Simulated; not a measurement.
# SrNbO3 (Pm-3m): further runs

Runs on SrNbO3. Level: PBEsol. Tasks: single point.

All numbers are computed with an electronic-structure code; they aren't measurements. Logs are shortened: lines on timing, memory, paths and dates and some standing lists are left out, and cuts for length are marked.

**1. Starting point**

Symmetry: Pm-3m, No. 221, cubic system. Conventional cell: a = 4.070 Å, b = 4.070 Å, c = 4.070 Å, α = 90.00°, β = 90.00°, γ = 90.00°. Nb (site symmetry m-3m) has 6 O at 2.03 Å as nearest neighbours. Sr (site symmetry m-3m) has 12 O at 2.88 Å as nearest neighbours. O (site symmetry 4/mmm) is surrounded by 2 Nb at 2.03 Å.

The cell comes from a database or a generator and needn't be the stable form of this composition.

**2. Single point, PBEsol, 12.67 Å³/atom (volume scaled by 0.94)**

input.yaml reads:

```yaml
crystal:
  lattice:
    - [3.9866115524, 0.0, 0.0]
    - [0.0, 3.9866115524, 0.0]
    - [0.0, 0.0, 3.9866115524]
  atoms:
    - { symbol: Nb, position: [0.0, 0.0, 0.0] }
    - { symbol: Sr, position: [0.5, 0.5, 0.5] }
    - { symbol: O, position: [0.5, 0.0, 0.0] }
    - { symbol: O, position: [0.0, 0.0, 0.5] }
    - { symbol: O, position: [0.0, 0.5, 0.0] }
kpoints:
  mp_grid: { grid: [7, 7, 7] }
scf:
  occupations: { method: fermi_dirac, width: 0.05 }
hamiltonian:
  xc: pbesol
  pseudopotentials: { kind: all_electron, lapw: { basis_error: 0.001 } }
output:
  forces: true
  stress: true
  eigenvalues: true
```

Potentials or basis: all-electron LAPW, scalar-relativistic.

Command:

```
dft run input.yaml --threads 4 --pin off --max-ram 12288MiB --backend cpu --events-out ev --progress --plain --runs-dir out
```

The log of the run:

```text
Warning: RAYON_NUM_THREADS=4 ignored (pool sized by the plan → 4); use --threads N
LAPW: plane waves up to 10.158 Å⁻¹, error target 1.0e-3 eV per atom; small_component_spin mean_spin; O in spheres of 0.925 Å, 8 of its electrons in bands, Dirac shells []; Sr in spheres of 1.068 Å, 28 of its electrons in bands, Dirac shells []; Nb in spheres of 1.068 Å, 31 of its electrons in bands, Dirac shells [] (how accurate: hamiltonian.pseudopotentials.lapw.basis_error, Limitations)
Engine: dft, aarch64-unknown-linux-gnu
Pseudopotentials: kind: all_electron
Pseudopotential: Nb, LAPW, valence charge 31, lapw/all_electron/scalar/gaussian/Nb, Koelling and Harmon's equation, gaussian nucleus
Pseudopotential: Sr, LAPW, valence charge 28, lapw/all_electron/scalar/gaussian/Sr, Koelling and Harmon's equation, gaussian nucleus
Pseudopotential: O, LAPW, valence charge 8, lapw/all_electron/scalar/gaussian/O, Koelling and Harmon's equation, gaussian nucleus
Functional definition: PBEsol
  exchange = pbesol_x
  correlation = pbesol_c
Crystal: 5 atoms, lattice volume = 63.360 Å³
Basis set: ecut = 393.0979353462126 eV, 1141 PW (Γ), exchange–correlation at level 2
Bands: 50, of which v1, the nominal top of the filled ones, is band 42 counted from 1 (41 counted from 0)
Symmetry: 48 space group operations
Space group: Pm-3m (ITA 221), of the structure as read, at distance tolerance 4.0e-5 Å
k-points: 20 of 343
Non-local potential: Nb, projectors of the file, none
Non-local potential: Sr, projectors of the file, none
Non-local potential: O, projectors of the file, none
Initial density: superposition of atomic densities (chi_scale 0.1, normalization cell, long waves kept (reshape's long-wave potential 0.00 eV rms))
Initial wavefunctions: plane waves of lowest kinetic energy (no species holds an atomic orbital)
Functional: x = pbesol(κ = 0.804, μ = 0.12345679012345678), c = pbesol(β = 0.046)
iter 1 solved again at ethr=1.54e-2 eV; its pass at ethr=1.00e-1 eV (dr2=1.28e1 eV) is discarded
SCF iter   1: F=—  HF=-196494.528221 eV  |F-HF|=—  |Δ(HF+E_count)|=         —  Δρ=1.31e-1  dr2=1.28e1  ethr=1.54e-2  ⟨swp⟩=2.0  Hψ=6238  notcnv=0
preconditioner: auto → Resta (q_TF=auto, 2.854 Å⁻¹)  ε∞=3.6  [insulator: Δε(μ)=0.142 eV  Ē_g=16.206 eV  σ=0.050 eV  W_gap=0.54  n_scr=26 (ndim 8)  ℏωp=26.0 eV  f_vac=0.000  D(μ)=0.94/eV (n_scr^D=6)  ε∞_Penn≈3.6]
iter 2 solved again at ethr=1.55e-4 eV; its pass at ethr=1.54e-2 eV (dr2=1.29e-1 eV) is discarded
SCF iter   2: F=—  HF=-196489.040229 eV  |F-HF|=—  |Δ(HF+E_count)|=    5.49e0  Δρ=2.42e-2  dr2=1.29e-1  ethr=1.55e-4  ⟨swp⟩=2.0  Hψ=5128  notcnv=0
preconditioner: auto → Kerker (q_TF=auto, 2.854 Å⁻¹)  [metal: Δε(μ)=0.110 eV  Ē_g=14.153 eV  σ=0.050 eV  W_gap=0.45  n_scr=26 (ndim 8)  ℏωp=26.0 eV  f_vac=0.009  D(μ)=1.06/eV (n_scr^D=6)]
SCF iter   3: F=—  HF=-196488.541867 eV  |F-HF|=—  |Δ(HF+E_count)|=   4.98e-1  Δρ=3.18e-2  dr2=8.40e-1  ethr=1.55e-4  ⟨swp⟩=3.0  Hψ=3318  notcnv=0
SCF iter   4: F=—  HF=-196488.408429 eV  |F-HF|=—  |Δ(HF+E_count)|=   1.33e-1  Δρ=8.09e-3  dr2=5.06e-2  ethr=1.55e-4  ⟨swp⟩=3.0  Hψ=3256  notcnv=0
SCF iter   5: F=—  HF=-196488.385552 eV  |F-HF|=—  |Δ(HF+E_count)|=   2.29e-2  Δρ=3.37e-3  dr2=9.21e-3  ethr=6.10e-5  ⟨swp⟩=3.0  Hψ=3101  notcnv=0
SCF iter   6: F=—  HF=-196488.380676 eV  |F-HF|=—  |Δ(HF+E_count)|=   4.88e-3  Δρ=2.26e-3  dr2=5.42e-3  ethr=1.11e-5  ⟨swp⟩=2.0  Hψ=2882  notcnv=0
SCF iter   7: F=—  HF=-196488.379549 eV  |F-HF|=—  |Δ(HF+E_count)|=   1.13e-3  Δρ=1.08e-3  dr2=1.27e-3  ethr=6.53e-6  ⟨swp⟩=2.5  Hψ=2947  notcnv=0
SCF iter   8: F=—  HF=-196488.379228 eV  |F-HF|=—  |Δ(HF+E_count)|=   3.21e-4  Δρ=6.19e-4  dr2=3.94e-4  ethr=1.54e-6  ⟨swp⟩=2.1  Hψ=2861  notcnv=0
SCF iter   9: F=—  HF=-196488.379117 eV  |F-HF|=—  |Δ(HF+E_count)|=   1.11e-4  Δρ=1.55e-4  dr2=2.34e-5  ethr=4.74e-7  ⟨swp⟩=2.5  Hψ=2876  notcnv=0
SCF iter  10: F=—  HF=-196488.379107 eV  |F-HF|=—  |Δ(HF+E_count)|=   1.00e-5  Δρ=2.80e-5  dr2=5.73e-7  ethr=2.82e-8  ⟨swp⟩=2.5  Hψ=2876  notcnv=0
SCF iter  11: F=-196488.379108 eV  HF=-196488.379108 eV  |F-HF|=1.23e-8  |Δ(HF+E_count)|=   1.33e-7  Δρ=9.21e-6  dr2=5.29e-8  ethr=6.90e-10  ⟨swp⟩=3.0  Hψ=2960  notcnv=0
SCF 1 converged in 11 iterations: F = -196488.379108 eV  dr2 = 5.29e-8
SCF converged after 11 iterations
Free energy (F): -196488.379108 eV
Harris-Foulkes:  -196488.379108 eV  (|F-HF|=1.23e-8)
Internal energy: -196488.370832 eV  (E = F + TS)
E sigma→0 (E₀):  -196488.374970 eV
Entropy (-TS):   -0.008275 eV (-1.655 meV/atom)
Fermi energy:    15.362033 eV
--- Per-component energies (eV) ---
  E_band       = -10753.233252
  E_kinetic    = 202622.578043
  E_xc         = -6674.152361
  E_electrostatic = -392436.796514  (all electrons and nuclei)
  E_smearing   = -0.008275  (= −TS)
  E_closure    = 0.000000  (closes the sum)
  E_atoms      = -196445.363787  (free atoms, spherical and without spin; not in F)
  Σ components = -196488.379108   (vs F -196488.379108, Δ=0.00e0)
  Basis errors (estimates in eV, not in F): energy 5.0e-4 per atom: plane waves 4.5e-4 (2.6e-4 summed), levels above the bands 1.1e-46, relativity 4.8e-8, radial functions 4.2e-5, core shells 2.9e-12; eigenvalues (radial functions only) 7.3e-6; not estimated: angular momenta, meshes, grids; target (lapw.basis_error) 1.0e-3; muffin-tin radii O 0.925 Å, Sr 1.068 Å, Nb 1.068 Å
--- Forces (eV/Å), atoms counted from 1 ---
  atom   1  Nb    -0.00000000    -0.00000000     0.00000000
  atom   2  Sr     0.00000000    -0.00000000     0.00000000
  atom   3  O      0.00000000    -0.00000000    -0.00000000
  atom   4  O      0.00000000     0.00000000     0.00000000
  atom   5  O      0.00000000     0.00000000     0.00000000
  max |Σ_I F_I| component: 1.53e-29 eV/Å
--- Stress (GPa, compression-positive) ---
        4.526136      -0.000000       0.000000
       -0.000000       4.526136       0.000000
        0.000000       0.000000       4.526136
  P = ⅓ Tr σ = 4.5261 GPa (45.261 kbar)
--- Band table (eV; the first three rows and the last of 20) ---
  k-point 0: bands = ["-490.3025", "-490.3025", "-490.3025", "-420.8760", "-329.0143", "-329.0143", "-329.0143", "-313.0690", "-235.6694", "-235.6694", "-235.6694", "-178.8905", "-178.8905", "-178.8800", "-178.8800", "-178.8800", "-107.8689", "-107.8689", "-107.8674", "-107.8674", "-107.8674", "-41.0243", "-20.8643", "-17.3132", "-17.3132", "-17.3132", "-5.2854", "-4.7509", "-4.7509", "-2.8752", "-2.8752", "-2.8752", "9.5948", "9.5948", "9.5948", "10.5503", "10.5503", "10.5503", "11.3403", "11.3403", "11.3403", "14.1633", "14.1633", "14.1633", "17.0409", "17.0409", "17.2126", "18.6810", "18.6810", "20.4735"]
  k-point 1: bands = ["-490.3025", "-490.3025", "-490.3025", "-420.8760", "-329.0143", "-329.0143", "-329.0143", "-313.0690", "-235.6694", "-235.6694", "-235.6694", "-178.8905", "-178.8905", "-178.8800", "-178.8800", "-178.8800", "-107.8689", "-107.8689", "-107.8674", "-107.8674", "-107.8674", "-41.0237", "-20.8620", "-17.3481", "-17.3119", "-17.3119", "-5.2966", "-4.7447", "-4.6337", "-2.8696", "-2.8696", "-2.7713", "9.2629", "9.5369", "9.5369", "10.2840", "10.2840", "10.3915", "10.6628", "11.2622", "11.2622", "14.2181", "14.7322", "14.7322", "17.3405", "17.3775", "17.6686", "18.6847", "19.4543", "20.2872"]
  k-point 2: bands = ["-490.3025", "-490.3025", "-490.3025", "-420.8760", "-329.0143", "-329.0143", "-329.0143", "-313.0690", "-235.6694", "-235.6694", "-235.6694", "-178.8905", "-178.8905", "-178.8800", "-178.8800", "-178.8800", "-107.8689", "-107.8689", "-107.8674", "-107.8674", "-107.8674", "-41.0224", "-20.8570", "-17.4247", "-17.3090", "-17.3090", "-5.4231", "-4.7307", "-4.2109", "-2.8571", "-2.8571", "-2.5630", "8.2574", "9.3990", "9.3990", "9.7702", "9.8056", "9.8056", "10.0715", "11.1769", "11.1769", "14.3492", "15.8904", "15.8904", "18.0656", "18.1341", "18.6932", "18.8147", "19.8809", "20.7969"]
  k-point 19: bands = ["-490.3025", "-490.3025", "-490.3025", "-420.8760", "-329.0143", "-329.0143", "-329.0143", "-313.0690", "-235.6694", "-235.6694", "-235.6694", "-178.8905", "-178.8905", "-178.8800", "-178.8800", "-178.8800", "-107.8689", "-107.8689", "-107.8674", "-107.8674", "-107.8674", "-41.0156", "-20.8197", "-17.4799", "-17.4794", "-17.4794", "-3.9285", "-3.7999", "-3.7999", "-3.0524", "-3.0524", "-2.9315", "7.1885", "7.1885", "7.6973", "7.8032", "7.8822", "7.8822", "11.5752", "11.5752", "11.6530", "17.8768", "18.0336", "18.0336", "18.7614", "18.7614", "18.9346", "21.1031", "21.1031", "21.2496"]
```

Run time: 10 s. Hardware: 4 threads of Arm Neoverse V1, shared host; peak memory 0.53 GiB.

What came out:

```yaml
Free_energy: -196488.3791 eV
Pressure: 4.5 GPa
Band_gap_on_the_k_mesh: none (metal or under the smearing width)
```

Caveat: an odd number of electrons without spin polarisation forces a metal; a magnetic or distorted state may lie lower.

**3. Single point, PBEsol, 12.94 Å³/atom (volume scaled by 0.96)**

input.yaml, as its differences from that of step 2:

```diff
@@ -2,5 +2,5 @@
   lattice:
-    - [3.9866115524, 0.0, 0.0]
-    - [0.0, 3.9866115524, 0.0]
-    - [0.0, 0.0, 3.9866115524]
+    - [4.0146872067, 0.0, 0.0]
+    - [0.0, 4.0146872067, 0.0]
+    - [0.0, 0.0, 4.0146872067]
   atoms:
```

Potentials or basis: all-electron LAPW, scalar-relativistic.

Command:

```
dft run input.yaml --threads 4 --pin off --max-ram 12288MiB --backend cpu --events-out ev --progress --plain --runs-dir out
```

Wall time 10 s (4 threads of Arm Neoverse V1, shared host); peak memory 0.53 GiB.

It converged, with:

```yaml
Free_energy: -196488.3992 eV
Pressure: 0.3 GPa
Band_gap_on_the_k_mesh: none (metal or under the smearing width)
```

Caveat: an odd number of electrons without spin polarisation forces a metal; a magnetic or distorted state may lie lower.

**4. Single point, PBEsol, 13.21 Å³/atom (volume scaled by 0.98)**

input.yaml, as its differences from that of step 3:

```diff
@@ -2,5 +2,5 @@
   lattice:
-    - [4.0146872067, 0.0, 0.0]
-    - [0.0, 4.0146872067, 0.0]
-    - [0.0, 0.0, 4.0146872067]
+    - [4.0423755796, 0.0, 0.0]
+    - [0.0, 4.0423755796, 0.0]
+    - [0.0, 0.0, 4.0423755796]
   atoms:
```

Command:

```
dft run input.yaml --threads 4 --pin off --max-ram 12288MiB --backend cpu --events-out ev --progress --plain --runs-dir out
```

Wall time 9.6 s (4 threads of Arm Neoverse V1, shared host); peak memory 0.53 GiB.

Results (log left out):

| Property | Result |
| --- | --- |
| Free energy | -196488.3859 eV |
| Pressure | -3.4 GPa |
| Band gap on the k mesh | none (metal or under the smearing width) |

Caveat: an odd number of electrons without spin polarisation forces a metal; a magnetic or distorted state may lie lower.

**5. Single point, PBEsol, 13.48 Å³/atom**

input.yaml, as its differences from that of step 4:

```diff
@@ -2,5 +2,5 @@
   lattice:
-    - [4.0423755796, 0.0, 0.0]
-    - [0.0, 4.0423755796, 0.0]
-    - [0.0, 0.0, 4.0423755796]
+    - [4.0696897567, 0.0, 0.0]
+    - [0.0, 4.0696897567, 0.0]
+    - [0.0, 0.0, 4.0696897567]
   atoms:
```

Command:

```
dft run input.yaml --threads 4 --pin off --max-ram 12288MiB --backend cpu --events-out ev --progress --plain --runs-dir out
```

It took 10 s on 4 threads of Arm Neoverse V1, shared host; peak memory 0.53 GiB.

Results (log left out):

- Free energy: -196488.3427 eV
- Pressure: -6.8 GPa
- Band gap on the k mesh: none (metal or under the smearing width)

Caveat: an odd number of electrons without spin polarisation forces a metal; a magnetic or distorted state may lie lower.

**6. Single point, PBEsol, 13.75 Å³/atom (volume scaled by 1.02)**

input.yaml, as its differences from that of step 5:

```diff
@@ -2,5 +2,5 @@
   lattice:
-    - [4.0696897567, 0.0, 0.0]
-    - [0.0, 4.0696897567, 0.0]
-    - [0.0, 0.0, 4.0696897567]
+    - [4.09664213, 0.0, 0.0]
+    - [0.0, 4.09664213, 0.0]
+    - [0.0, 0.0, 4.09664213]
   atoms:
```

Potentials or basis: all-electron LAPW, scalar-relativistic.

Command:

```
dft run input.yaml --threads 4 --pin off --max-ram 12288MiB --backend cpu --events-out ev --progress --plain --runs-dir out
```

It took 10 s on 4 threads of Arm Neoverse V1, shared host; peak memory 0.53 GiB.

Results (log left out):

```
Free energy            : -196488.2729 eV
Pressure               : -9.8 GPa
Band gap on the k mesh : none (metal or under the smearing width)
```

Caveat: an odd number of electrons without spin polarisation forces a metal; a magnetic or distorted state may lie lower.

**7. Single point, PBEsol, 14.02 Å³/atom (volume scaled by 1.04)**

input.yaml, as its differences from that of step 6:

```diff
@@ -2,5 +2,5 @@
   lattice:
-    - [4.09664213, 0.0, 0.0]
-    - [0.0, 4.09664213, 0.0]
-    - [0.0, 0.0, 4.09664213]
+    - [4.1232444476, 0.0, 0.0]
+    - [0.0, 4.1232444476, 0.0]
+    - [0.0, 0.0, 4.1232444476]
   atoms:
```

Command:

```
dft run input.yaml --threads 4 --pin off --max-ram 12288MiB --backend cpu --events-out ev --progress --plain --runs-dir out
```

Run time: 9.1 s. Hardware: 4 threads of Arm Neoverse V1, shared host; peak memory 0.53 GiB.

Results (log left out):

```yaml
Free_energy: -196488.1793 eV
Pressure: -12.4 GPa
Band_gap_on_the_k_mesh: none (metal or under the smearing width)
```

Caveat: an odd number of electrons without spin polarisation forces a metal; a magnetic or distorted state may lie lower.

**8. Single point, PBEsol, 14.29 Å³/atom (volume scaled by 1.06)**

input.yaml, as its differences from that of step 7:

```diff
@@ -2,5 +2,5 @@
   lattice:
-    - [4.1232444476, 0.0, 0.0]
-    - [0.0, 4.1232444476, 0.0]
-    - [0.0, 0.0, 4.1232444476]
+    - [4.1495078592, 0.0, 0.0]
+    - [0.0, 4.1495078592, 0.0]
+    - [0.0, 0.0, 4.1495078592]
   atoms:
```

Command:

```
dft run input.yaml --threads 4 --pin off --max-ram 12288MiB --backend cpu --events-out ev --progress --plain --runs-dir out
```

Wall time 9 s (4 threads of Arm Neoverse V1, shared host); peak memory 0.53 GiB.

The run converged. Its results:

```
Free energy            : -196488.0644 eV
Pressure               : -14.8 GPa
Band gap on the k mesh : none (metal or under the smearing width)
```

Caveat: an odd number of electrons without spin polarisation forces a metal; a magnetic or distorted state may lie lower.
